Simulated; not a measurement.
# InP: symmetry broken, then relaxed

Theory: DFT r2SCAN, scalar-relativistic, plane waves, PAW. Settings: plane waves to 500 eV, k-mesh 6×6×8 (Γ-centred), Gaussian smearing 0.05 eV. No spin polarisation. Energies are free energies at this smearing, counted from the undisturbed cell; pressure is positive in compression.

Zero of the scan (relaxed at this level):

```yaml
crystal:
  lattice:
    - [0.00000, -2.95357, -2.95357]
    - [-2.95357, 0.00000, -2.95357]
    - [2.95357, 2.95357, -5.90714]
  atoms:
    - { symbol: In, position: [0.00000, 0.00000, 0.00000] }
    - { symbol: In, position: [0.50000, 0.50000, 0.50000] }
    - { symbol: P, position: [0.37500, 0.37500, 0.87500] }
    - { symbol: P, position: [0.87500, 0.87500, 0.37500] }
```

The atoms are displaced (Å, in the unstrained cell):

```csv
atom,ux,uy,uz
In1,0.101,0.094,-0.108
In2,-0.057,0.065,-0.013
P3,-0.052,-0.081,-0.001
P4,0.008,-0.078,0.123
```

The atoms are then relaxed in that fixed cell.

Does the relaxation return to the undisturbed structure?

Yes (up to a choice of domain or origin): same space group and volume, and an energy 0.0 meV/atom from it. The disturbance itself cost 144.5 meV/atom. The final space group reads F-43m (tolerance 0.05 Å) and the volume changes by 0.00 %.

Final structure:

```yaml
crystal:
  lattice:
    - [0.00000, -2.95357, -2.95357]
    - [-2.95357, 0.00000, -2.95357]
    - [2.95357, 2.95357, -5.90714]
  atoms:
    - { symbol: In, position: [0.00021, 0.00020, 0.99998] }
    - { symbol: In, position: [0.49986, 0.49991, 0.50008] }
    - { symbol: P, position: [0.37498, 0.37497, 0.87507] }
    - { symbol: P, position: [0.87495, 0.87492, 0.37487] }
```

The relaxation, step by step (energy from the first step):

```tsv
step	ΔE (meV/atom)	largest force component (eV/Å)	pressure (GPa)
1	0.0	2.405	n/a
2	-128.1	0.693	n/a
3	-144.5	0.009	n/a
4	-144.5	0.010	n/a
```

Frames along the relaxation (Å, eV/Å):

```xyz
4
Lattice="0.000 -2.954 -2.954 -2.954 0.000 -2.954 2.954 2.954 -5.907" Properties=species:S:1:pos:R:3:forces:R:3 pbc="T T T" step=1
In    0.101    0.094   -0.108   -2.361   -2.405    2.021
In   -0.057    0.065   -5.920    0.435   -0.583    0.523
P     1.425    1.396   -7.385    0.773    0.872   -0.481
P    -1.469   -1.555   -7.261    1.153    2.117   -2.064
4
Lattice="0.000 -2.954 -2.954 -2.954 0.000 -2.954 2.954 2.954 -5.907" Properties=species:S:1:pos:R:3:forces:R:3 pbc="T T T" step=2
In   -0.022   -0.021   -0.016    0.176    0.124    0.355
In    0.037    0.027   -5.918   -0.407   -0.228    0.171
P     1.513    1.506   -7.397   -0.462   -0.397   -0.088
P    -1.528   -1.511   -7.344    0.693    0.501   -0.438
4
Lattice="0.000 -2.954 -2.954 -2.954 0.000 -2.954 2.954 2.954 -5.907" Properties=species:S:1:pos:R:3:forces:R:3 pbc="T T T" step=3
In   -0.001   -0.001   -0.001    0.004    0.004    0.009
In    0.001    0.001   -5.907   -0.001   -0.003    0.003
P     1.477    1.477   -7.384   -0.007   -0.007   -0.006
P    -1.477   -1.477   -7.383    0.004    0.006   -0.007
4
Lattice="0.000 -2.954 -2.954 -2.954 0.000 -2.954 2.954 2.954 -5.907" Properties=species:S:1:pos:R:3:forces:R:3 pbc="T T T" step=4
In   -0.001   -0.001   -0.001    0.005    0.004    0.010
In    0.001    0.001   -5.907   -0.002   -0.004    0.004
P     1.477    1.477   -7.384   -0.007   -0.007   -0.006
P    -1.477   -1.477   -7.383    0.005    0.006   -0.007
```

Cost: 3 runs of about 6 core-minutes in all, on Intel Xeon Platinum 8259CL (Skylake/Cascade Lake) (shared hosts).